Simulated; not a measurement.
Runs of the program on MnPt. The structure is tetragonal, space group P4/mmm (No. 123). Conventional cell: a = 2.830 Å, b = 2.830 Å, c = 3.660 Å, α = 90.00°, β = 90.00°, γ = 90.00°. Pt (site symmetry 4/mmm) has 8 Mn at 2.71 Å and 4 Pt at 2.83 Å as nearest neighbours. Mn (site symmetry 4/mmm) is surrounded by 8 Pt at 2.71 Å and 4 Mn at 2.83 Å.

```csv
task,level,spin,cell,k mesh,points for each segment of the path,gap on the mesh (eV),pressure (GPa),moment (μB),relaxed volume (Å³/atom)
band structure,HSE03,"collinear, ferromagnetic start",as given,5 × 5 × 4,4,none,(a),4.57,-
relaxation of cell and atoms,HSE03,"collinear, ferromagnetic start",relaxed,5 × 5 × 4,-,none,0.0,4.71,15.40
single point,HSE06,"non-collinear, ferromagnetic start, SOC",as given,4 × 4 × 3,-,none,(b),-,-
relaxation of cell and atoms,HSE06,"collinear, ferromagnetic start",relaxed,5 × 5 × 4,-,none,0.0,4.71,15.38
```

Alike in all rows: potentials or basis built-in PAW; cutoff (eV) 420; smearing fermi-dirac 0.05 eV; the mesh is coarse, so values aren't converged.

Q: Fill in the values left out.

A: (a) 8.2; (b) 8.5.

Caveats: all runs use coarse meshes; the magnetic or orbital state may not be the lowest; the PAW data sets come from PBE, with cores solved anew for the run's functional, which leaves a small shift of forces and pressure; the thresholds are loose for stress (some runs); the plane-wave basis is chosen anew once the cell has moved, so the energies of steps on either side of that aren't comparable (some runs); spin-orbit coupling is left out, which moves the levels of the heavy elements (some runs); moments are unreliable in this version under spin-orbit coupling with a hybrid or U, so they aren't listed (some runs).

A k mesh can miss the band edges, and rows without SOC leave out spin-orbit coupling on Pt.

A gap of «none» marks a metal or a gap under the smearing width.

Wall time of the runs with 2 atoms in the input: HSE06 single point with spin-orbit coupling, 84 s; HSE03 cell relaxation, 97 s; HSE06 cell relaxation, 99 s; HSE03 band structure, 2.2 min. They ran on 2 threads of Arm Neoverse V2. Launch command: `dft run input.yaml --threads 2 --pin off --max-ram 5632MiB --backend cpu --events-out ev --progress --plain --runs-dir out`. This isn't a like-for-like benchmark. The hosts were shared with other jobs. The program was a development build.
